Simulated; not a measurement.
MnNi3:

```
Ni Mn
1.0
     3.59300    0.00000    0.00000
     0.00000    3.59300    0.00000
     0.00000    0.00000    3.59300
Ni Mn
3 1
Cartesian
  1.7965 1.7965 0.0000
  1.7965 0.0000 1.7965
  0.0000 1.7965 1.7965
  0.0000 0.0000 0.0000
```

Alike in all runs: program unnamed; functional PBEsol; potentials or basis built-in PAW; cutoff 420 eV (not typed: the program's choice for these potentials); k mesh 6 × 6 × 6; occupations fermi-dirac, width 0.05 eV.

The same cell was started in several ways:

| start | free energy over the lowest (meV/atom) | net moment (μB) | site or absolute moments (μB) | gap |
| --- | --- | --- | --- | --- |
| collinear spin, ferromagnetic start of up to 5.03 μB; fixed moment 8.8 | 698.3 | 8.80 | Ni +1.41; Mn +3.94 | - |
| collinear spin, ferromagnetic start of up to 4 μB; fixed moment 7 | 167.1 | 7.00 | Ni +1.07; Mn +3.57 | - |
| collinear spin, ferromagnetic start of up to 2.97 μB; fixed moment 5.2 | 0.0 | 5.20 | Ni +0.65; Mn +3.26 | - |
| collinear spin, program default start; fixed moment 0 | 262.0 | 0.00 | - | - |
| collinear spin, ferromagnetic start of up to 1.03 μB; fixed moment 1.8 | 142.2 | 1.80 | Ni -0.16; Mn +2.25 | - |
| collinear spin, ferromagnetic start of up to 2 μB; fixed moment 3.5 | 17.7 | 3.50 | Ni +0.14; Mn +3.04 | - |
| collinear spin, ferromagnetic start of up to 8 μB; fixed moment 14 | 4832.4 | 14.00 | Ni +2.43; Mn +4.70 | - |
| collinear spin, ferromagnetic start of up to 6 μB; fixed moment 10.5 | 1603.3 | 10.50 | Ni +1.73; Mn +4.22 | - |

All polarised runs hold their moment fixed, so the table maps the energy against it. A still lower state may exist.

Caveats: the total moment is fixed, so each spin has its own Fermi level.

Timing: 8 timed runs behind this (PBEsol single point; inputs of 4 atoms) took 2.5 to 6.5 s of wall time each (median 4 s), on 2 threads of Arm Neoverse V2. Launch command: `dft run input.yaml --threads 2 --pin off --max-ram 5632MiB --backend cpu --events-out ev --progress --plain --runs-dir out`. The hosts were shared with other jobs. The program was a development build.
